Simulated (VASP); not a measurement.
Input of a VASP 6.6.1 run:

The input INCAR:

```
ALGO = Normal
EDIFF = 1E-6
ENCUT = 520
GGA = PE
ISIF = 2
ISMEAR = 0
ISPIN = 2
LASPH = True
LCHARG = True
LDAU = True
LDAUJ = 0 0 0
LDAUL = -1 2 -1
LDAUPRINT = 1
LDAUTYPE = 2
LDAUU = 0 3 0
LELF = True
LMAXMIX = 4
LORBIT = 11
LREAL = False
LVHAR = True
LWAVE = False
MAGMOM = 0 0 2 0 0 0 0
NBANDS = 41
NELM = 150
PREC = Accurate
SIGMA = 0.05
```

File KPOINTS:

```
k-points
0
Gamma
  3 3 5
```

POSCAR

```
K2PdCl4
1.0
    7.0400004600      0.0000000000      0.0000000000
    0.0000000000      7.0400004600      0.0000000000
    0.0000000000      0.0000000000      4.1000002700
K Pd Cl
2 1 4
Direct
    0.0000000000      0.5000000000      0.5000000000
    0.5000000000      0.0000000000      0.5000000000
    0.0000000000      0.0000000000      0.0000000000
    0.2300000000      0.2300000000      0.0000000000
    0.7700000000      0.2300000000      0.0000000000
    0.7700000000      0.7700000000      0.0000000000
    0.2300000000      0.7700000000      0.0000000000
```

Potentials or basis: VASP PAW PBE potentials, release 64 (K_sv, Pd, Cl).

Launch:

```sh
$ cat potpaw_PBE.64/K_sv/POTCAR potpaw_PBE.64/Pd/POTCAR potpaw_PBE.64/Cl/POTCAR > POTCAR
$ mpirun -np 1 vasp_std > vasp.out
```

**Question.** What does it give for the band gap on the k mesh?

**Answer.** 2.39 eV, indirect (least direct gap 2.40 eV).

**Question.** Estimate the pressure.

**Answer.** 1.5 GPa.

**Question.** What does it give for the net moment?

**Answer.** 0.00 μB per cell.

Forces in eV/Å, atoms in the order of the input:
```
K    0.000  0.000  0.000
K    0.000  0.000  0.000
Pd   0.000  0.000  0.000
Cl   0.204  0.204  0.000
Cl  -0.204  0.204  0.000
Cl  -0.204 -0.204  0.000
Cl   0.204 -0.204  0.000
```

Caveat: an odd mesh through Γ misses points on the zone boundary, where band edges often lie.

Timing: the PBE+U single point behind this (7 atoms in its input) needed 69 s (wall time) on one MPI rank of Intel Xeon 6975P-C (Granite Rapids). The host was shared with other jobs.
